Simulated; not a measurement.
# TiAu under changes of volume

One of the cells (16.869 Å³/atom); the others are scaled copies at fixed shape and fractional positions:

```xyz
4
Lattice="4.6151 0.0000 0.0000 0.0000 2.9552 0.0000 0.0000 0.0000 4.9475" Properties=species:S:1:pos:R:3 pbc="T T T"
Au    3.4613    1.4776    3.3440
Au    1.1538    1.4776    1.6035
Ti    3.4613    0.0000    0.8896
Ti    1.1538    0.0000    4.0579
```

The cell is a database's computed one.

* Program: an electronic-structure code
* Functional: PBEsol
* Potentials or basis: built-in PAW
* Cutoff: 420 eV (not typed: the program's choice for these potentials)
* k mesh: 6 × 9 × 6
* Occupations: fermi-dirac, width 0.05 eV
* Spin: no spin polarisation

| volume (Å³/atom) | energy over the lowest point (meV/atom) | pressure (GPa) | largest force (eV/Å) |
| --- | --- | --- | --- |
| 15.857 | 4.27 | 4.0 | 0.237 |
| 16.194 | 0.00 | 0.3 | 0.273 |
| 16.532 | 3.07 | -3.0 | 0.304 |
| 16.869 | ? | ? | ? |
| 17.206 | 28.02 | -8.5 | 0.351 |
| 17.544 | 48.49 | -10.8 | 0.369 |
| 17.881 | 73.46 | -12.8 | 0.384 |

Task: What does the run at 16.869 Å³/atom give?

Result: Energy over the lowest point 12.66 meV/atom; pressure -5.9 GPa; largest force 0.330 eV/Å.

Worked out: A Birch-Murnaghan fit of order 3 (a polynomial in V^(-2/3)) to the other rows has its minimum at 16.21 Å³/atom with B0 = V·E''(V) = 167 GPa and B' = 4.9 at fixed shape and positions, which overstates the stiffness. It gives 12.67 meV/atom at 16.869 Å³/atom, against the run's 12.66, and -dE/dV = -6.0 GPa, against -5.9.

Energies are extrapolated to zero smearing.

Caveats: the PAW data sets come from PBE, with cores solved anew for the run's functional, which leaves a small shift of forces and pressure.

Timing: 7 timed runs behind this (PBEsol single point; inputs of 4 atoms) needed 6.5 to 13 s of wall time each (median 8 s), on one thread of Intel Xeon at 2.3 GHz. Launch command: `dft run input.yaml --threads 1 --pin off --max-ram 3584MiB --backend cpu --events-out ev --progress --plain --runs-dir out`. The hosts were shared with other jobs. The program was a development build.
